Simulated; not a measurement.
## A trial form of AlAs

Theory: DFT PBE, scalar-relativistic, plane waves, PAW. Cutoff 420 eV, Gaussian smearing, Γ-centred meshes. Cell and atoms relax first on a coarse mesh and then on a finer one. In between, the cell is made exact in the group found at 0.06 Å. In metals the finer mesh still leaves noise of several meV/atom or more. The steps can't lower the symmetry of their start. No spin polarisation.

A trial structure of AlAs was built thus: random cell by space group and Wyckoff sites (I4/mmm, No. 139). Its size is a rough estimate.

Space group I4/mmm (No. 139). a = 3.708 Å, b = 3.708 Å, c = 6.296 Å, α = 90.00°, β = 90.00°, γ = 90.00°
```json
{"atom": "Al", "site": "2b", "symmetry": "4/mmm", "x": "0.5000", "y": "0.5000", "z": "0.0000"}
{"atom": "As", "site": "2a", "symmetry": "4/mmm", "x": "0.0000", "y": "0.0000", "z": "0.0000"}
```

The zero of energy is the elements' standard structures at the same level; no fitted shifts are applied.

Problem. Where does the relaxation end?

Solution. The symmetry goes from I4/mmm (No. 139) to Fm-3m (No. 225). The end has the rock salt type. The volume per atom shrinks by 13.9 %, from 21.6 to 18.6 Å³. The shortest distance goes from 2.62 Å (Al–As) to 2.65 Å (Al–As). The energy falls by about 0.15 eV/atom (the start's value is from the coarse mesh). The end is written in a standard setting, so origin, axes and order of atoms can differ from the start's. Conventional cell: a = 5.303 Å. Al is surrounded by 6 As at 2.65 Å; As is surrounded by 6 Al at 2.65 Å.

```
Al As
1.0
     0.00000    2.65144    2.65144
     2.65144    0.00000    2.65144
     2.65144    2.65144    0.00000
Al As
1 1
Direct
  0.50000 0.50000 0.50000
  0.00000 0.00000 0.00000
```

Problem. How does it come out in energy, and is it a metal?

Solution. The energy over the elements is −0.21 eV/atom and the gap on the 18×18×18 mesh of the 2-atom cell is 0 eV (a metal).

The last run used Gaussian smearing of 0.10 eV. The reference form of As is held partly by dispersion forces, which this level lacks. Symmetry constrained the relaxation, so the result can be a saddle point. Another cell of AlAs relaxed alike, in F-43m (a cell as deposited in COD), lies 279 meV/atom lower, so this cell isn't the stable form at this level.

Wall time of the runs with 2 atoms in the input, where recorded: PBE single point, 1.3 s; PBE cell relaxation (3 runs), 8.2 to 22 s each. They ran on one thread of Arm Neoverse V1. Launch command: `dft run input.yaml --threads 1 --pin off --max-ram 2560MiB --backend cpu --events-out ev --progress --plain --runs-dir out`. The times give a sense of scale, and aren't a controlled comparison. The hosts were shared, and the program was a development build.
